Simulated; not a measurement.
**ScGeAu: reading a single point**

```yaml
crystal:
  lattice:
    - [2.14229, 3.71056, 0.00000]
    - [-2.14229, 3.71056, 0.00000]
    - [0.00000, 0.00000, 6.80828]
  atoms:
    - { symbol: Sc, position: [0.00000, 0.00000, 0.00120] }
    - { symbol: Sc, position: [0.00000, 0.00000, 0.50120] }
    - { symbol: Ge, position: [0.33330, 0.33340, 0.29800] }
    - { symbol: Ge, position: [0.66660, 0.66670, 0.79800] }
    - { symbol: Au, position: [0.33330, 0.33340, 0.70000] }
    - { symbol: Au, position: [0.66660, 0.66670, 0.20000] }
```

Method: PBE, with U_eff = 5.95 eV on Au d (all-electron-ortho-atomic projectors), no spin polarisation; PAW, plane waves to 420 eV, 9×9×5 Γ-centred mesh, fermi-dirac occupations (width 0.1 eV), atoms fixed.

What does the stress say?

The pressure is 9.3 GPa (compression positive), so with the atoms held at these fractions the cell would first expand. The principal stresses 7.3, 10.3, 10.3 GPa differ, so its shape would change too.

Which atom feels the largest force, and which way?

The largest is on Sc2 (and as large on other atoms): 0.23 eV/Å, components (0.00, 0.00, -0.23). It makes 119° with the line to a nearest neighbour, Au5 at 2.82 Å.

Metal or insulator?

It is a metal, with about 0.64 states/eV a cell as the mean within 0.25 eV of the Fermi level, mostly Sc d (74 %) and Ge p (15 %).

Describe some of the short contacts.

Ge–Au at 2.56 Å: least valence density 0.43 e/Å³ and ELF 0.38 there. Sc–Au at 2.82 Å: least valence density 0.24 e/Å³ and ELF 0.18 there. Sc–Ge at 2.83 Å: least valence density 0.20 e/Å³ and ELF 0.15 there. These are pseudo-fields; inside the PAW spheres they differ from the all-electron ones.

Give the Bader charges.

Bader charges in e: Sc +1.54, Ge -0.28, Au -1.26. In the mean Sc gives up most and Au takes most.

Origin: a database entry at a rescaled volume. Caveats: a Hubbard term without moments, so a magnetic state may lie lower.

Timing: the run behind this (6 atoms in its input) took 60 s (wall time) on one thread (processor not recorded). The program was a development build.
